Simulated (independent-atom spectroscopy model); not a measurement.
Calculated for a thin film: kinematic factor at the mean atomic weight, Rutherford cross section in the laboratory frame with L'Ecuyer screening, area = atoms × cross section. Energy loss, isotope splitting and nuclear resonances are left out, resolution is ideal, and atoms about as light as the ion give no peak. Conditions: 2 MeV ⁴He ions, scattering angle 150°.

Q: Which composition gives this spectrum?

```
energy (keV)  relative intensity
         770                25.7
        1145                36.5
        1591               100.0
```

In this model the signal per atom, relative to the largest, is 0.0642 for the peak at 770, 0.182 for the peak at 1145, 1.00 for the peak at 1591.

A. Al₂ZnO₈
B. Al₂ZnO₄
C. Al₂ZnO₂
D. Al₁₀ZnO₁₆

A: B. Assignments: 770 O, 1145 Al, 1591 Zn. Intensity over signal per atom gives O 25.7/0.0642 ≈ 400, Al 36.5/0.182 ≈ 200, Zn 100.0/1.00 ≈ 100, in the ratio 4 : 2 : 1.
